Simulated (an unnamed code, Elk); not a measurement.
Density of states of Sn

```
Sn
1.0
    -1.59075    1.59075    2.91565
     1.59075   -1.59075    2.91565
     1.59075    1.59075   -2.91565
Sn
1
Cartesian
  0.0000 0.0000 0.0000
```

The conventional cell has a = 3.182 Å, b = 3.182 Å, c = 5.831 Å, α = 90.00°, β = 90.00°, γ = 90.00°. Sn (atom 1) is surrounded by 4 Sn at 3.18 Å.

The cell is COD entry 1540069, as deposited and not checked against the literature; nothing was relaxed.

Spin–orbit coupling is left out, though it moves levels of the heavy atoms by tenths of an eV or more.

All numbers below come from DFT, PBE, all-electron APW+lo, Dirac cores, scalar-relativistic bands in Elk 11.2.3 with local patches.

Settings: a Γ-centred 14×14×14 k mesh, Fermi–Dirac smearing of 0.0544 eV, R·Kmax = 8 on the mean sphere radius, lmax = 10, no spin polarisation; the unnamed code's LAPW agrees with Elk's plain run of this crystal in finding no gap (where the two part, Elk's levels and gaps are left out).

States per eV and cell, averaged over 0.4 eV, from -5.9 to 3.9 eV, with energies (bin centres) from the Fermi level; empty bins are left out. The partial columns, the largest 4 alone, are parts inside the muffin-tin spheres by angular momentum, or the part between the spheres (interstitial), summed over atoms of an element.

```tsv
E (eV)	total	interstitial	Sn p	Sn s	Sn d
-5.8	0.38	0.13	0.02	0.22	0.00
-5.4	0.27	0.09	0.02	0.16	0.00
-5.0	0.21	0.07	0.01	0.13	0.00
-4.7	0.17	0.05	0.01	0.10	0.00
-4.3	0.13	0.04	0.01	0.08	0.00
-3.9	0.15	0.08	0.04	0.03	0.00
-3.5	0.27	0.16	0.09	0.01	0.00
-3.1	0.43	0.25	0.15	0.02	0.01
-2.7	0.54	0.31	0.19	0.03	0.01
-2.3	0.61	0.34	0.22	0.04	0.01
-2.0	0.70	0.37	0.26	0.05	0.01
-1.6	0.55	0.29	0.20	0.05	0.01
-1.2	0.48	0.25	0.17	0.05	0.01
-0.8	0.53	0.28	0.19	0.05	0.01
-0.4	0.60	0.31	0.22	0.05	0.02
0.0	0.62	0.32	0.23	0.05	0.02
0.4	0.61	0.31	0.23	0.04	0.02
0.7	0.60	0.30	0.23	0.04	0.02
1.1	0.61	0.31	0.24	0.04	0.02
1.5	0.69	0.35	0.28	0.03	0.02
1.9	0.81	0.41	0.34	0.03	0.03
2.3	0.84	0.41	0.36	0.03	0.03
2.7	0.82	0.39	0.37	0.03	0.03
3.1	0.71	0.33	0.33	0.02	0.02
3.4	0.60	0.27	0.27	0.02	0.02
3.8	0.55	0.25	0.26	0.02	0.02
```

(1) Which of the resolved shells contributes most within 0.3 eV of the Fermi level?

Answers

(1) Sn p, with 38 % of all states there; Sn s follows with 7 %.

Wall times: unnamed code, 33 s on one thread (processor not recorded). Time covers all that its run computed. Some hosts were shared, so the times are rough. The unnamed code was a development build.
